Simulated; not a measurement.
HgS:

```
CELL_PARAMETERS angstrom
0.00000 2.79076 2.79076
2.79076 0.00000 2.79076
2.79076 2.79076 0.00000
ATOMIC_POSITIONS crystal
Hg 0.00000 0.00000 0.00000
S 0.50000 0.50000 0.50000
```

Measurements of this composition are mostly on another form, of space group No. 152.

```yaml
Program: an electronic-structure code
Task: relaxation of cell and atoms
Functional: BLYP
Dispersion: D3(BJ)
Potentials_or_basis: all-electron LAPW, scalar-relativistic
Basis_error_allowed: 0.001 eV/atom
k_mesh: 8 × 8 × 8
Occupations: fermi-dirac, width 0.05 eV
Spin: no spin polarisation
```

At the start: volume 21.74 Å³/atom.

Problem. Where does the relaxation end?

Solution. Over 6 steps the energy falls by 2.4 meV/atom and the volume is 21.24 Å³/atom (-2.3 %); space group Fm-3m (No. 225, to 0.05 Å).

The path:
```tsv
step	energy change (eV)	largest force (eV/Å)	volume (Å³)
1	0.0000	0.0000	43.47
2	-0.0026	0.0000	41.85
3	-0.0048	0.0000	42.52
4	-0.0048	0.0000	42.52
5	-0.0048	0.0000	42.49
6	-0.0048	0.0000	42.49
```

Final structure:
```
Hg S
1.0
     0.00000    2.76959    2.76959
     2.76959    0.00000    2.76959
     2.76959    2.76959    0.00000
Hg S
1 1
Direct
  0.00000 0.00000 0.00000
  0.50000 0.50000 0.50000
```

The BLYP+D3(BJ) cell relaxation behind this (2 atoms in its input) took 18 s on one thread of Arm Neoverse V2, with a peak memory of 0.3 GiB. Launch command: `dft run input.yaml --threads 1 --pin off --max-ram 3072MiB --backend cpu --events-out ev --progress --plain --runs-dir out`. The host was shared, and the program was a development build.
